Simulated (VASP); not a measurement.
Set up this calculation in VASP 6.6.1, as the native input.

- Task: relaxation of cell and atoms
- Functional: PBEsol
- Potentials or basis: VASP PAW PBE potentials, release 64 (Ti_sv, Al, C)
- Cutoff: 600 eV
- k mesh: 5 × 5 × 5
- Occupations: fermi-dirac, width 0.05 eV
- Spin: no spin polarisation
- Target pressure: 2 GPa
- Further INCAR settings: ALGO = Normal; EDIFF = 1e-07; IBRION = 2; EDIFFG = -0.01; NSW = 40; ISIF = 3
- Target pressure: 2 GPa

The structure of Ti3AlC lies in POSCAR:

```
Ti3AlC
1.0
    4.1699373300      0.0000000000      0.0000000000
    0.0000000000      4.1699373300      0.0000000000
    0.0000000000      0.0000000000      4.1699373300
Ti Al C
3 1 1
Direct
    0.0000000000      0.5000000000      0.5000000000
    0.5000000000      0.0000000000      0.5000000000
    0.5000000000      0.5000000000      0.0000000000
    0.0000000000      0.0000000000      0.0000000000
    0.5000000000      0.5000000000      0.5000000000
```

The cell comes from a database or a generator and needn't be the stable form of this composition.

The input as run:

INCAR

```
SYSTEM = Ti3AlC
  PREC = Accurate
  ENCUT = 600
  EDIFF = 1E-7
  ISMEAR = -1
  SIGMA = 0.05
  LREAL = .FALSE.
  LASPH = .TRUE.
  NELM = 80
  ALGO = Normal
  ISIF = 3
  LWAVE = .FALSE.
  LCHARG = .FALSE.
  GGA = PS
  IBRION = 2
  NSW = 40
  EDIFFG = -0.01
  PSTRESS = 20
```

KPOINTS

```
regular mesh
0
G
  5 5 5
  0 0 0
```

Potentials or basis: VASP PAW PBE potentials, release 64 (Ti_sv, Al, C).

The run is started by

```bash
$ cat potpaw_PBE.64/Ti_sv/POTCAR potpaw_PBE.64/Al/POTCAR potpaw_PBE.64/C/POTCAR > POTCAR
$ mpirun -np 1 vasp_std > vasp.out
```

It gave:

```
Relaxed volume                                         : 14.04 Å³/atom
Relaxed cell                                           : a = 4.125 Å, b = 4.125 Å, c = 4.125 Å, α = 90.00°, β = 90.00°, γ = 90.00°
Space group after relaxing (to 0.05 Å)                 : Pm-3m (No. 221)
Energy change on relaxing (the enthalpy is what falls) : -2.0 meV/atom
Ionic steps                                            : 3
Pressure after relaxing                                : 2.0 GPa
Band gap on the k mesh                                 : none (metal or under the smearing width)
```

Caveat: the cell is relaxed towards a set pressure, so the enthalpy falls and the energy may rise; the PAW data sets were made with another functional, which shifts forces and pressure a little.

It took 2.6 min on 1 thread of Intel(R) Xeon(R) Platinum 8259CL CPU @ 2.50GHz (Skylake/Cascade Lake) (shared host), peak memory 0.22 GiB.
